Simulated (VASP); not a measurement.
# TiSe in VASP: notebook

Aim: see how the results for TiSe move with the level of theory and the settings. Levels: PBE, PBEsol. Tasks: single point.

Program: VASP 6.6.1. These are calculated values, not measurements. Logs are shortened: lines on timing, memory, paths and dates and some standing lists are left out, and cuts for length are marked.

### 1 The slab as given

The cell holds a slab with vacuum, 4 atoms: a = 4.178 Å, b = 4.178 Å, c = 17.866 Å, α = 90.00°, β = 90.00°, γ = 90.00°.

### 2 Single point, PBE

Input file INCAR:

```
SYSTEM = TiSe
  ALGO = Normal
  DIPOL = 0.5 0.5 0.500
  EDIFF = 1E-7
  ENCUT = 400
  GGA = PE
  IDIPOL = 3
  ISIF = 2
  ISMEAR = 1
  LASPH = .TRUE.
  LCHARG = .FALSE.
  LDIPOL = .TRUE.
  LREAL = .FALSE.
  LVACPOTAV = .TRUE.
  LVHAR = .TRUE.
  LWAVE = .FALSE.
  NBANDS = 30
  NELM = 120
  PREC = Accurate
  SIGMA = 0.1
```

Input file KPOINTS:

```
k-points
0
G
  10 10 1
  0 0 0
```

Input file POSCAR:

```
TiSe
1.0
    4.1783570000      0.0000000000      0.0000000000
    0.0000000000      4.1783570000      0.0000000000
    0.0000000000      0.0000000000     17.8658683614
Se Ti
2 2
Direct
    0.0000000000      0.5000000000      0.4197948764
    0.5000000000      0.0000000000      0.5802051236
    0.5000000000      0.5000000000      0.5000000000
    0.0000000000      0.0000000000      0.5000000000
```

Potentials or basis: VASP PAW PBE potentials, release 64 (Se, Ti_sv).

Launch:

```console
$ cat potpaw_PBE.64/Se/POTCAR potpaw_PBE.64/Ti_sv/POTCAR > POTCAR
$ mpirun -np 1 vasp_std > vasp.out
```

OUTCAR:

```text
SYSTEM = TiSe
   EDIFF = 1E-7
   ENCUT = 400
   GGA = PE
   ISIF = 2
   ISMEAR = 1
   LASPH = .TRUE.
   LREAL = .FALSE.
   NELM = 120
   PREC = Accurate

 Found     21 irreducible k-points:

 Following reciprocal coordinates:
            Coordinates               Weight
  0.000000  0.000000  0.000000      1.000000
  0.100000  0.000000  0.000000      4.000000
  0.200000  0.000000  0.000000      4.000000
  0.300000  0.000000  0.000000      4.000000
  0.400000  0.000000  0.000000      4.000000
  0.500000  0.000000  0.000000      2.000000
   k-points           NKPTS =     21   k-points in BZ     NKDIM =     21   number of bands    NBANDS=     30
   number of dos      NEDOS =    301   number of ions     NIONS =      4
   total plane-waves  NPLWV =  94080
   dimension x,y,z NGX =    28 NGY =   28 NGZ =  120
   dimension x,y,z NGXF=    56 NGYF=   56 NGZF=  240
   ions per type =               2   2
   NGX,Y,Z   is equivalent  to a cutoff of  11.14, 11.14, 11.17 a.u.
   NGXF,Y,Z  is equivalent  to a cutoff of  22.28, 22.28, 22.33 a.u.
 SYSTEM =  TiSe
   PREC   = accura    normal or accurate (medium, high low for compatibility)
   ISTART =      0    job   : 0-new  1-cont  2-samecut
   ICHARG =      2    charge: 1-file 2-atom 10-const
   ISPIN  =      1    spin polarized calculation?
   LNONCOLLINEAR =      F non collinear calculations
   LSORBIT =      F    spin-orbit coupling
   LASPH  =      T    aspherical Exc in radial PAW
   ENCUT  =  400.0 eV  29.40 Ry    5.42 a.u.   6.81  6.81 29.13*2*pi/ulx,y,z
   NELM   =    120;   NELMIN=  2; NELMDL= -5     # of ELM steps
   EDIFF  = 0.1E-06   stopping-criterion for ELM
   LREAL  =      F    real-space projection
   EDIFFG = 0.1E-05   stopping-criterion for IOM
   NSW    =      0    number of steps for IOM
   IBRION =     -1    ionic relax: 0-MD 1-quasi-New 2-CG
   NFREE  =      0    steps in history (QN), initial steepest desc. (CG)
   ISIF   =      2    stress and relaxation
   ISYM   =      2    0-nonsym 1-usesym 2-fastsym
   POTIM  = 0.5000    time-step for ionic-motion
   TEBEG  =    0.0;   TEEND  =   0.0 temperature during run
   PSTRESS=    0.0 pullay stress
   NELECT =      36.0000    total number of electrons
   NUPDOWN=      -1.0000    fix difference up-down
   EMIN   =  10.00;   EMAX   =-10.00  energy-range for DOS
   EFERMI =   0.00;   METHOD = LEGACY
   ISMEAR =     1;   SIGMA  =   0.10  broadening in eV -4-tet -1-fermi 0-gaus
   EFERMI_NEDOS =   21; number of points for ismear=-14 and -15
   IALGO  =     38    algorithm
   IMIX   =      4    mixing-type and parameters
     AMIX     =   0.40;   BMIX     =  1.00
     AMIX_MAG =   1.60;   BMIX_MAG =  1.00
  volume/ion in A,a.u.               =      77.98       526.23
  Fermi-wavevector in a.u.,A,eV,Ry     =   0.797071  1.506247  8.644093  0.635323
  Thomas-Fermi vector in A             =   1.903718
   LORBIT       =      0    0 simple, 1 ext, 2 COOP (PROOUT), +10 PAW based schemes
   GGA     = PE    functional components
   LHFCALC =     F    Hartree Fock is set to
   AEXX    =    0.0000 exact exchange contribution
   IVDW    =     0    specifies the selected vdW correction
   LEPSILON=     F    determine dielectric tensor
   LRPA    =     F    only Hartree local field effects (RPA)
 non-spin polarized calculation
 Methfessel and Paxton  Order N= 1 SIGMA  =   0.10
  energy-cutoff  :      400.00
  volume of cell :      311.91
 maximum number of plane-waves:      5708
 NGX is ok and might be reduce to    28
   NGX = 13   NGY = 13   NGZ = 59

 dipolmoment           0.000000      0.000000     -0.000000 electrons x Angstroem

 number of electron      35.9999984 magnetization

 dipolmoment           0.000000      0.000000      0.000000 electrons x Angstroem

 Free energy of the ion-electron system (eV)
  ---------------------------------------------------
  ext. energy  EPLUGINS =         0.00000000
  ---------------------------------------------------
  free energy    TOTEN  =       -25.99241835 eV

  energy without entropy =      -25.99622791  energy(sigma->0) =      -25.99368820

 E-fermi :  -1.4118     XC(G=0):  -3.4338

 val. band max:       -1.4924684342   @ k =   0.4000   0.3000   0.0000
 cond. band min:      -1.3893737696   @ k =   0.3000   0.1000   0.0000
 fundamental gap:      0.1030946646
 Fermi energy:        -1.4117802502

 k-point     1 :       0.0000    0.0000    0.0000
  band No.  band energies     occupation
      1     -58.6338      2.00000
      2     -58.5632      2.00000
      3     -35.1206      2.00000
      4     -35.0356      2.00000
      5     -34.9600      2.00000
      6     -34.9600      2.00000
      7     -34.6767      2.00000
      8     -34.6767      2.00000
      9     -15.4236      2.00000
     10     -14.9416      2.00000
     11      -6.1891      2.00000
     12      -5.7053      2.00000
     13      -5.3362      2.00000
     14      -5.3362      2.00000
     15      -4.7127      2.00000
     16      -4.7127      2.00000
     17      -2.7593      2.00000
     18      -0.7560     -0.00000
     19      -0.6337     -0.00000
     20      -0.2144     -0.00000
     21       0.3447     -0.00000
     22       0.3447     -0.00000
     23       0.4286     -0.00000
     24       0.7337      0.00000
     25       1.5114      0.00000
     26       1.5114      0.00000
     27       1.7172      0.00000
     28       2.0496      0.00000
     29       2.7270      0.00000
     30       3.4953      0.00000

 k-point     2 :       0.1000    0.0000    0.0000
  band No.  band energies     occupation
      1     -58.6320      2.00000
      2     -58.5649      2.00000
      3     -35.1184      2.00000
      4     -35.0375      2.00000
      5     -34.9544      2.00000
      6     -34.9531      2.00000
      7     -34.6851      2.00000
      8     -34.6837      2.00000
      9     -15.3946      2.00000
     10     -14.9358      2.00000
     11      -6.1601      2.00000
     12      -5.6706      2.00000
     13      -5.3926      2.00000
     14      -5.3204      2.00000
     15      -4.8123      2.00000
     16      -4.7249      2.00000
     17      -2.6961      2.00000
     18      -0.7578     -0.00000
     19      -0.6826     -0.00000
     20      -0.4477     -0.00000
     21       0.2775     -0.00000
     22       0.5602     -0.00000
     23       0.5655     -0.00000
     24       0.5952      0.00000
     25       1.4970      0.00000
     26       1.5015      0.00000
     27       1.6256      0.00000
     28       2.1820      0.00000
     29       2.8119      0.00000
     30       3.6006      0.00000

 k-point     3 :       0.2000    0.0000    0.0000
  band No.  band energies     occupation
      1     -58.6270      2.00000
      2     -58.5698      2.00000
      3     -35.1121      2.00000
      4     -35.0431      2.00000
      5     -34.9381      2.00000
      6     -34.9333      2.00000
      7     -34.7093      2.00000
      8     -34.7041      2.00000
      9     -15.3146      2.00000
     10     -14.9237      2.00000
     11      -6.1262      2.00000
     12      -5.6270      2.00000
     13      -5.4624      2.00000
     14      -5.2740      2.00000
     15      -5.0139      2.00000
     16      -4.7621      2.00000
     17      -2.5089      2.00000
     18      -1.0189     -0.00000
     19      -0.7966     -0.00000
     20      -0.4911     -0.00000
     21       0.0609     -0.00000
     22       0.1805     -0.00000
     23       0.7882      0.00000
     24       1.0299      0.00000
     25       1.4307      0.00000
     26       1.4544      0.00000
     27       1.4796      0.00000
     28       2.3771      0.00000
     29       3.0635      0.00000
     30       3.8582      0.00000

 k-point     4 :       0.3000    0.0000    0.0000
  band No.  band energies     occupation
      1     -58.6190      2.00000
      2     -58.5776      2.00000
      3     -35.1022      2.00000
      4     -35.0520      2.00000
      5     -34.9115      2.00000
      6     -34.9022      2.00000
      7     -34.7455      2.00000
      8     -34.7357      2.00000
      9     -15.2034      2.00000
     10     -14.9187      2.00000
     11      -6.1817      2.00000
     12      -5.7660      2.00000
     13      -5.3720      2.00000
     14      -5.2009      2.00000
     15      -5.0598      2.00000
     16      -4.8242      2.00000
     17      -2.2059      2.00000
     18      -1.2820     -0.06943
     19      -0.8873     -0.00000
     20      -0.5502     -0.00000
     21      -0.3165     -0.00000
     22      -0.2731     -0.00000
     23       0.9104      0.00000
     24       1.2057      0.00000
     25       1.2743      0.00000
     26       1.3872      0.00000
     27       1.8861      0.00000
     28       2.5516      0.00000
     29       3.4605      0.00000
     30       4.1347      0.00000

 k-point     5 :       0.4000    0.0000    0.0000
  band No.  band energies     occupation
      1     -58.6091      2.00000
      2     -58.5873      2.00000
      3     -35.0899      2.00000
      4     -35.0634      2.00000
      5     -34.8759      2.00000
      6     -34.8630      2.00000
      7     -34.7888      2.00000
      8     -34.7755      2.00000
      9     -15.0880      2.00000
     10     -14.9380      2.00000
     11      -6.2457      2.00000
     12      -6.0228      2.00000
     13      -5.1706      2.00000
     14      -5.1084      2.00000
     15      -4.9893      2.00000
     16      -4.9083      2.00000
     17      -1.8020      2.00000
     18      -1.3439      0.09535
     19      -1.0001     -0.00000
     20      -0.8050     -0.00000
     21      -0.7051     -0.00000
     22      -0.6847     -0.00000
     23       0.9712      0.00000
     24       1.1185      0.00000
     25       1.2162      0.00000
     26       1.3076      0.00000
     27       2.6208      0.00000
     28       2.8438      0.00000
     29       3.8567      0.00000
     30       4.3711      0.00000

 k-point     6 :       0.5000    0.0000    0.0000
  band No.  band energies     occupation
      1     -58.5981      2.00000
      2     -58.5981      2.00000
      3     -35.0765      2.00000
      4     -35.0765      2.00000
      5     -34.8339      2.00000
      6     -34.8339      2.00000
      7     -34.8193      2.00000
      8     -34.8193      2.00000
      9     -14.9944      2.00000
     10     -14.9944      2.00000
     11      -6.2022      2.00000
     12      -6.2022      2.00000
     13      -5.0122      2.00000
     14      -5.0122      2.00000
     15      -5.0069      2.00000
     16      -5.0069      2.00000
     17      -1.3216     -0.02345
     18      -1.3216     -0.02345
     19      -1.1983     -0.01011
     20      -1.1983     -0.01011
     21      -0.8206     -0.00000
     22      -0.8206     -0.00000
     23       1.0351      0.00000
     24       1.0351      0.00000
     25       1.2394      0.00000
     26       1.2394      0.00000
     27       3.0539      0.00000
     28       3.0539      0.00000
     29       4.1159      0.00000
     30       4.1159      0.00000

 [... further k-points ...]

------------------------ aborting loop because EDIFF is reached ----------------------------------------

  FORCE on cell =-STRESS in cart. coord.  units (eV):
  Direction    XX          YY          ZZ          XY          YZ          ZX
  --------------------------------------------------------------------------------------
  -------------------------------------------------------------------------------------
  Total       -0.3142645     -0.3142645     -0.0818106      0.0000000      0.0000000      0.0000000
  in kB       -1.6142495     -1.6142495     -0.4202281      0.0000000      0.0000000      0.0000000
  external PRESSURE =      -1.2162424 kB  Pullay stress =       0.0000000 kB

 VOLUME and BASIS-vectors are now :
 -----------------------------------------------------------------------------
  energy-cutoff  :      400.00
  volume of cell :      311.91
      direct lattice vectors                 reciprocal lattice vectors
     4.178357000  0.000000000  0.000000000     0.239328521  0.000000000  0.000000000
     0.000000000  4.178357000  0.000000000     0.000000000  0.239328521  0.000000000
     0.000000000  0.000000000 17.865868361     0.000000000  0.000000000  0.055972650

 POSITION                                       TOTAL-FORCE (eV/Angst)
 -----------------------------------------------------------------------------------
      0.00000      2.08918      7.50000         0.000000      0.000000     -0.026771
      2.08918      0.00000     10.36587         0.000000      0.000000      0.026771
      2.08918      2.08918      8.93293         0.000000     -0.000000      0.000000
      0.00000      0.00000      8.93293         0.000000      0.000000      0.000000
 -----------------------------------------------------------------------------------
    total drift:                                0.000000     -0.000000      0.000000

  FREE ENERGIE OF THE ION-ELECTRON SYSTEM (eV)
  ---------------------------------------------------
  free  energy   TOTEN  =       -25.9924183474 eV

  energy  without entropy=      -25.9962279091  energy(sigma->0) =      -25.99368820

 vacuum level on the upper side and lower side of the slab         2.806         2.806
```

Run time: 2.2 min. Hardware: 1 thread of AMD EPYC 9R45 (Zen 5), shared host; peak memory 0.31 GiB.

The run converged, but some of its settings lie outside the range that counts as converged, so its numbers aren't taken as properties of the slab.

What came out:

- Free energy: -25.9924 eV
- Largest force: 0.027 eV/Å
- Band gap on the k mesh: none (metal or under the smearing width)
- Work function of the upper face: 4.22 eV
- Work function of the lower face: 4.22 eV

### 3 Single point, PBE

This run uses another cell than the first one, of 64.88 Å³/atom, 0.832 times its volume.

INCAR is that of step 2.

Input file KPOINTS:

```
k-points
0
G
  12 12 1
  0 0 0
```

Input file POSCAR:

```
TiSe
1.0
    4.1783570000      0.0000000000      0.0000000000
    0.0000000000      4.1783570000      0.0000000000
    0.0000000000      0.0000000000     14.8658683614
Se Ti
2 2
Direct
    0.0000000000      0.5000000000      0.4036091168
    0.5000000000      0.0000000000      0.5963908832
    0.5000000000      0.5000000000      0.5000000000
    0.0000000000      0.0000000000      0.5000000000
```

Potentials or basis: VASP PAW PBE potentials, release 64 (Se, Ti_sv).

Launch:

```console
$ cat potpaw_PBE.64/Se/POTCAR potpaw_PBE.64/Ti_sv/POTCAR > POTCAR
$ mpirun -np 1 vasp_std > vasp.out
```

It took 2.1 min on 1 thread of AMD EPYC 9R45 (Zen 5), shared host; peak memory 0.29 GiB.

These settings aren't checked as converged: the numbers below hold their error.

What came out:

| Property | Result |
| --- | --- |
| Free energy | -25.9877 eV |
| Largest force | 0.026 eV/Å |
| Band gap on the k mesh | none (metal or under the smearing width) |
| Work function of the upper face | 4.22 eV |
| Work function of the lower face | 4.22 eV |

[end of part 1 of 3]
